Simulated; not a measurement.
# CuWO4: one geometry, two states

Aim: solve CuWO4 (a database structure at a slightly changed volume) from each of its saved states, at one geometry and mesh, and see which is lowest and how they differ.

All numbers below are computed with an electronic-structure code (DFT, PBE, with U_eff = 2.06 eV on Cu d, plane waves, PAW).

### Step 1. The cell

Cell: a = 4.635 Å, b = 5.766 Å, c = 4.873 Å, α = 91.34°, β = 91.48°, γ = 84.68°. Nearest neighbours (Å) of the first eight atoms: Cu1: 5 O at 1.96 to 2.21; Cu2: 5 O at 1.96 to 2.21; W3: 6 O at 1.76 to 2.19; W4: 6 O at 1.76 to 2.19; O5: 1 W at 1.76, 1 Cu at 1.96; O6: 1 W at 1.76, 1 Cu at 1.96; O7: 1 Cu at 1.97, 2 W at 1.97 to 2.04; O8: 1 Cu at 1.97, 2 W at 1.97 to 2.04.

Coordinates:

```
CELL_PARAMETERS angstrom
4.63497 0.00000 0.00000
0.53458 5.74078 0.00000
-0.12586 -0.10272 4.87003
ATOMIC_POSITIONS crystal
Cu 0.49770 0.66210 0.24580
Cu 0.50230 0.33790 0.75420
W 0.01607 0.17690 0.25208
W 0.98393 0.82310 0.74792
O 0.25260 0.35800 0.42320
O 0.74740 0.64200 0.57680
O 0.21780 0.88800 0.43060
O 0.78220 0.11200 0.56940
O 0.73880 0.38700 0.09410
O 0.26120 0.61300 0.90590
O 0.77630 0.90400 0.06130
O 0.22370 0.09600 0.93870
```

The states: A, Cu1 up, Cu2 up (collinear spin); B, Cu1 down, Cu2 up (collinear spin). Each run reads its own saved solution as saved_state.

### Step 2. State A: the run

input.yaml

```yaml
crystal:
  lattice:
    - [4.63496644, 0.0, 0.0]
    - [0.53457616, 5.74077714, 0.0]
    - [-0.12585639, -0.10272169, 4.87002545]
  atoms:
    - { symbol: Cu, position: [0.4977, 0.6621, 0.2458], spin: 1.0 }
    - { symbol: Cu, position: [0.5023, 0.3379, 0.7542], spin: 1.0 }
    - { symbol: W, position: [0.01607, 0.1769, 0.25208], spin: 1.0 }
    - { symbol: W, position: [0.98393, 0.8231, 0.74792], spin: 1.0 }
    - { symbol: O, position: [0.2526, 0.358, 0.4232], spin: 0.0 }
    - { symbol: O, position: [0.7474, 0.642, 0.5768], spin: 0.0 }
    - { symbol: O, position: [0.2178, 0.888, 0.4306], spin: 0.0 }
    - { symbol: O, position: [0.7822, 0.112, 0.5694], spin: 0.0 }
    - { symbol: O, position: [0.7388, 0.387, 0.0941], spin: 0.0 }
    - { symbol: O, position: [0.2612, 0.613, 0.9059], spin: 0.0 }
    - { symbol: O, position: [0.7763, 0.904, 0.0613], spin: 0.0 }
    - { symbol: O, position: [0.2237, 0.096, 0.9387], spin: 0.0 }
kpoints:
  mp_grid: { grid: [4, 3, 4], shift: [0.5, 0.0, 0.5] }
magnetization:
  spin_polarized: true
scf:
  occupations: { method: fermi_dirac, width: 0.0505 }
  lower_state_search: "off"
  max_iter: 200
hamiltonian:
  pseudopotentials: { kind: paw }
  xc: pbe
  hubbard:
    projectors: all-electron-ortho-atomic
    sites: [{ species: Cu, l: d, u_eff: 2.06 }]
basis:
  ecutwfc: 420
  fft_grid_basis: typed
output:
  forces: true
  stress: true
  eigenvalues: true
  populations: true
  elf: true
  write_potential: true
  volumetric_format: npy
  dos:
    e_range: [-12, 8]
    de: 0.05
    projected: { site_lists: { Cu: [Cu], O: [O], W: [W] } }
checkpoint:
  read: saved_state
```

Standard output (excerpt; [...] marks lines left out):

```text
Warning: checkpoint.read: basis.xc_grid differs: saved 1, current 2 (points along each axis for each point of the dense box; where the key is left out runs that use forces, runs that use the stress, dielectric runs by a finite field, finite-displacement phonons, runs of [...]
Warning: RAYON_NUM_THREADS=2 ignored (pool sized by the plan → 2); use --threads N
Cu: projections on atomic orbitals take those of the free atom [Ne] 3s2 3p6 3d10 4s1, of charge +0.00 (hamiltonian.pseudopotentials.projection_atoms); the dataset's partial waves leave at most 2.0e-6 of an orbital's norm unspanned inside its sphere
W: projections on atomic orbitals take those of the free atom [Kr 4d10 4f14] 5s2 5p6 5d4 6s2, of charge +0.00 (hamiltonian.pseudopotentials.projection_atoms); the dataset's partial waves leave at most 6.5e-5 of an orbital's norm unspanned inside its sphere
O: projections on atomic orbitals take those of the free atom [He] 2s2 2p4, of charge +0.00 (hamiltonian.pseudopotentials.projection_atoms); the dataset's partial waves leave at most 1.9e-8 of an orbital's norm unspanned inside its sphere
[...]
Pseudopotentials: kind: paw
Pseudopotential: Cu, paw, valence charge 19, recommended cutoff 420 eV (normal), Cu.paw
Pseudopotential: W, paw, valence charge 14, recommended cutoff 420 eV (normal), W.paw
Pseudopotential: O, paw, valence charge 6, recommended cutoff 420 eV (normal), O.paw
Functional definition: PBE
[...]
Crystal: 12 atoms, lattice volume = 129.583 Å³
[...]
SCF converged after 10 iterations
Magnetization: 1.9999 μB (58.0000 up, 56.0000 down)
Absolute magnetization: 2.0812 μB (∫|ρ↑−ρ↓|, with the PAW one-centre terms)
Spin contamination: 0.0039 ħ² per cell (⟨S²⟩ above its minimum at these occupations)
[...]
Free energy (F): -38557.690519 eV
[...]
E sigma→0 (E₀):  -38557.690403 eV
Entropy (-TS):   -0.000231 eV (-0.019 meV/atom)
Fermi energy:    10.438598 eV
[...]
--- Forces (eV/Å), atoms counted from 1 ---
  atom   1  Cu    -0.07365375     0.00062719     0.01136335
  atom   2  Cu     0.07365375    -0.00062719    -0.01136335
  atom   3  W     -0.28571710    -0.45769285    -0.62104477
  atom   4  W      0.28571710     0.45769285     0.62104477
  atom   5  O      0.42319327     0.40120288     0.32770737
  atom   6  O     -0.42319327    -0.40120288    -0.32770737
  atom   7  O      0.25951440    -0.36148366    -0.07750598
  atom   8  O     -0.25951440     0.36148366     0.07750598
[...]
--- Stress (GPa, compression-positive) ---
        8.469630       1.223495       0.856262
        1.223494       9.126827      -0.145248
        0.856266      -0.145250       6.589830
  P = ⅓ Tr σ = 8.0621 GPa (80.621 kbar)
--- Band table (eV; the first three rows and the last of 48) ---
[...]
Occupation matrices written to <dir>
--- Löwdin populations: 12 sites ---
  site symbol       q [e]    m [muB]
     0     Cu     17.7830     0.6047
     1     Cu     17.7830     0.6047
     2      W     12.1732     0.0120
     3      W     12.1732     0.0120
     4      O      6.6293     0.0833
     5      O      6.6293     0.0833
     6      O      6.7417     0.1008
     7      O      6.7417     0.1008
     8      O      6.7196     0.1584
     9      O      6.7196     0.1584
    10      O      6.6820     0.0317
    11      O      6.6820     0.0317
  spilling = 0.004758 (of n_electrons = 114.000000)
```

Wall time 24 s (2 threads of an Arm CPU, shared host); peak memory 0.74 GiB.

### Step 3. State A: levels and charges

States per cell by energy window, from dos.tsv and pdos.tsv (tetrahedra; eV from the Fermi level):

| from | to | total | up | down | Cu d | O p | W d |
| --- | --- | --- | --- | --- | --- | --- | --- |
| -8.0 | -7.0 | 0.37 | 0.34 | 0.03 | 0.03 | 0.23 | 0.08 |
| -7.0 | -6.0 | 8.53 | 4.79 | 3.74 | 1.05 | 5.12 | 1.85 |
| -6.0 | -5.0 | 8.46 | 4.17 | 4.28 | 1.25 | 5.32 | 1.47 |
| -5.0 | -4.0 | 8.51 | 4.48 | 4.03 | 1.82 | 5.33 | 0.99 |
| -4.0 | -3.0 | 11.91 | 6.03 | 5.88 | 4.49 | 6.28 | 0.77 |
| -3.0 | -2.0 | 13.30 | 6.25 | 7.04 | 5.51 | 6.78 | 0.65 |
| -2.0 | -1.0 | 10.54 | 5.68 | 4.89 | 2.80 | 7.11 | 0.35 |
| -1.0 | 0.0 | 4.36 | 2.24 | 2.11 | 1.48 | 2.62 | 0.11 |
| 0.0 | 1.0 | 1.90 | 0.00 | 1.90 | 1.09 | 0.55 | 0.14 |
| 1.0 | 2.0 | 0.10 | 0.00 | 0.10 | 0.05 | 0.04 | 0.00 |
| 2.0 | 3.0 | 3.63 | 1.96 | 1.68 | 0.04 | 0.99 | 2.36 |
| 3.0 | 4.0 | 8.20 | 4.04 | 4.15 | 0.12 | 2.88 | 4.76 |

On the mesh the valence top lies at -0.32 eV and the conduction bottom at 0.32 eV on this scale.

Gathered by element (positive charge: electrons given up): Löwdin charges also hold the electrons that the projection spills.

| element | atoms | Löwdin charge (e) | sphere moment, size (μB) |
| --- | --- | --- | --- |
| Cu | 2 | +1.22 | 0.66 |
| W | 2 | +1.83 | 0.01 |
| O | 8 | -0.74 to -0.63 | 0.03 to 0.12 |

Löwdin charges rest on a small set of atomic orbitals that misses 0.5 % of the electrons, so they need not add up to the cell's charge and can differ from Bader's even in sign.

Occupation eigenvalues of the Hubbard shells:

| atom | shell | spin | eigenvalues |
| --- | --- | --- | --- |
| Cu1 | d | up | 0.98 0.98 0.99 0.99 1.00 |
| Cu1 | d | down | 0.38 0.98 0.99 0.99 0.99 |
| Cu2 | d | up | 0.98 0.98 0.99 0.99 1.00 |
| Cu2 | d | down | 0.38 0.98 0.99 0.99 0.99 |

The main site moments: Cu1 up, Cu2 up.

### Step 4. Run from state B

Changes to input.yaml since step 2:

```diff
@@ -9,11 +9,11 @@
     - { symbol: W, position: [0.01607, 0.1769, 0.25208], spin: 1.0 }
-    - { symbol: W, position: [0.98393, 0.8231, 0.74792], spin: 1.0 }
-    - { symbol: O, position: [0.2526, 0.358, 0.4232], spin: 0.0 }
-    - { symbol: O, position: [0.7474, 0.642, 0.5768], spin: 0.0 }
-    - { symbol: O, position: [0.2178, 0.888, 0.4306], spin: 0.0 }
-    - { symbol: O, position: [0.7822, 0.112, 0.5694], spin: 0.0 }
-    - { symbol: O, position: [0.7388, 0.387, 0.0941], spin: 0.0 }
-    - { symbol: O, position: [0.2612, 0.613, 0.9059], spin: 0.0 }
-    - { symbol: O, position: [0.7763, 0.904, 0.0613], spin: 0.0 }
-    - { symbol: O, position: [0.2237, 0.096, 0.9387], spin: 0.0 }
+    - { symbol: W, position: [0.98393, 0.8231, 0.74792], spin: -1.0 }
+    - { symbol: O, position: [0.2526, 0.358, 0.4232] }
+    - { symbol: O, position: [0.7474, 0.642, 0.5768] }
+    - { symbol: O, position: [0.2178, 0.888, 0.4306] }
+    - { symbol: O, position: [0.7822, 0.112, 0.5694] }
+    - { symbol: O, position: [0.7388, 0.387, 0.0941] }
+    - { symbol: O, position: [0.2612, 0.613, 0.9059] }
+    - { symbol: O, position: [0.7763, 0.904, 0.0613] }
+    - { symbol: O, position: [0.2237, 0.096, 0.9387] }
 kpoints:
```

Standard output (excerpt; [...] marks lines left out):

```text
Warning: checkpoint.read: basis.xc_grid differs: saved 1, current 2 (points along each axis for each point of the dense box; where the key is left out runs that use forces, runs that use the stress, dielectric runs by a finite field, finite-displacement phonons, runs of [...]
Warning: RAYON_NUM_THREADS=2 ignored (pool sized by the plan → 2); use --threads N
Cu: projections on atomic orbitals take those of the free atom [Ne] 3s2 3p6 3d10 4s1, of charge +0.00 (hamiltonian.pseudopotentials.projection_atoms); the dataset's partial waves leave at most 2.0e-6 of an orbital's norm unspanned inside its sphere
W: projections on atomic orbitals take those of the free atom [Kr 4d10 4f14] 5s2 5p6 5d4 6s2, of charge +0.00 (hamiltonian.pseudopotentials.projection_atoms); the dataset's partial waves leave at most 6.5e-5 of an orbital's norm unspanned inside its sphere
[...]
  atom   3  W     -0.24743759    -0.42396771    -0.65185216
  atom   4  W      0.24744100     0.42396111     0.65185099
  atom   5  O      0.41097330     0.41031547     0.33897023
  atom   6  O     -0.41097935    -0.41031473    -0.33896925
  atom   7  O      0.24461955    -0.39872626    -0.10781466
  atom   8  O     -0.24462246     0.39873069     0.10781741
[...]
--- Stress (GPa, compression-positive) ---
        8.279352       1.371110       0.938147
        1.371122       9.213176      -0.284325
        0.938152      -0.284338       6.711899
  P = ⅓ Tr σ = 8.0681 GPa (80.681 kbar)
--- Band table (eV; the first three rows and the last of 48) ---
[...]
Occupation matrices written to <dir>
--- Löwdin populations: 12 sites ---
  site symbol       q [e]    m [muB]
     0     Cu     17.7894    -0.5862
     1     Cu     17.7894     0.5862
     2      W     12.1739     0.0083
     3      W     12.1739    -0.0083
     4      O      6.6268     0.0634
     5      O      6.6268    -0.0634
     6      O      6.7390    -0.0633
     7      O      6.7390     0.0633
     8      O      6.7192     0.0080
     9      O      6.7192    -0.0080
    10      O      6.6814     0.0030
    11      O      6.6814    -0.0030
  spilling = 0.004743 (of n_electrons = 114.000000)
```

It took 42 s on 2 threads of an Arm CPU, shared host; peak memory 0.68 GiB.

### Step 5. What state B looks like

Counts of states in windows (eV from the Fermi level; tetrahedra), total and projected:

| from | to | total | up | down | Cu d | O p | W d |
| --- | --- | --- | --- | --- | --- | --- | --- |
| -8.0 | -7.0 | 0.41 | 0.20 | 0.20 | 0.02 | 0.25 | 0.09 |
| -7.0 | -6.0 | 8.69 | 4.34 | 4.34 | 1.00 | 5.27 | 1.89 |
| -6.0 | -5.0 | 8.68 | 4.34 | 4.34 | 1.28 | 5.48 | 1.48 |
| -5.0 | -4.0 | 8.32 | 4.16 | 4.16 | 1.80 | 5.21 | 0.95 |
| -4.0 | -3.0 | 11.70 | 5.86 | 5.86 | 4.26 | 6.33 | 0.76 |
| -3.0 | -2.0 | 13.60 | 6.80 | 6.80 | 5.72 | 6.90 | 0.64 |
| -2.0 | -1.0 | 10.52 | 5.26 | 5.26 | 2.93 | 6.95 | 0.35 |
| -1.0 | 0.0 | 4.05 | 2.02 | 2.02 | 1.42 | 2.38 | 0.10 |
| 0.0 | 1.0 | 2.00 | 1.00 | 1.00 | 1.13 | 0.62 | 0.15 |
| 1.0 | 2.0 | 0.00 | 0.00 | 0.00 | 0.00 | 0.00 | 0.00 |
| 2.0 | 3.0 | 3.88 | 1.94 | 1.94 | 0.04 | 1.07 | 2.50 |
| 3.0 | 4.0 | 8.12 | 4.06 | 4.06 | 0.13 | 2.87 | 4.69 |

On the mesh the valence top lies at -0.40 eV and the conduction bottom at 0.40 eV on this scale.

By element, from the tables in the log (a charge is positive for electrons lost): Löwdin charges also hold the electrons that the projection spills.

| element | atoms | Löwdin charge (e) | sphere moment, size (μB) |
| --- | --- | --- | --- |
| Cu | 2 | +1.21 | 0.63 |
| W | 2 | +1.83 | 0.00 |
| O | 8 | -0.74 to -0.63 | 0.00 to 0.05 |

Löwdin charges rest on a small set of atomic orbitals that misses 0.5 % of the electrons, so they need not add up to the cell's charge and can differ from Bader's even in sign.

Eigenvalues of the corrected shells' occupation matrices:

| atom | shell | spin | eigenvalues |
| --- | --- | --- | --- |
| Cu1 | d | up | 0.39 0.98 0.99 0.99 0.99 |
| Cu1 | d | down | 0.98 0.98 0.99 0.99 1.00 |
| Cu2 | d | up | 0.98 0.98 0.99 0.99 1.00 |
| Cu2 | d | down | 0.39 0.98 0.99 0.99 0.99 |

The main site moments: Cu1 down, Cu2 up.

### Step 6. Comparison

| state | free energy (meV/atom) | largest site moment (μB) | size of the net moment (μB/cell) | gap (eV) | pressure (GPa) | largest force (eV/Å) | SCF cycles |
| --- | --- | --- | --- | --- | --- | --- | --- |
| A | 2.8 | 0.66 | 2.00 | 0.64 | 8.1 | 0.82 | 10 |
| B | 0.0 | 0.63 | 0.00 | 0.81 | 8.1 | 0.82 | 9 |

**Reading.** State B wins by 2.8 meV per atom over A. Every run converged, so convergence alone does not show that a state is the lowest.
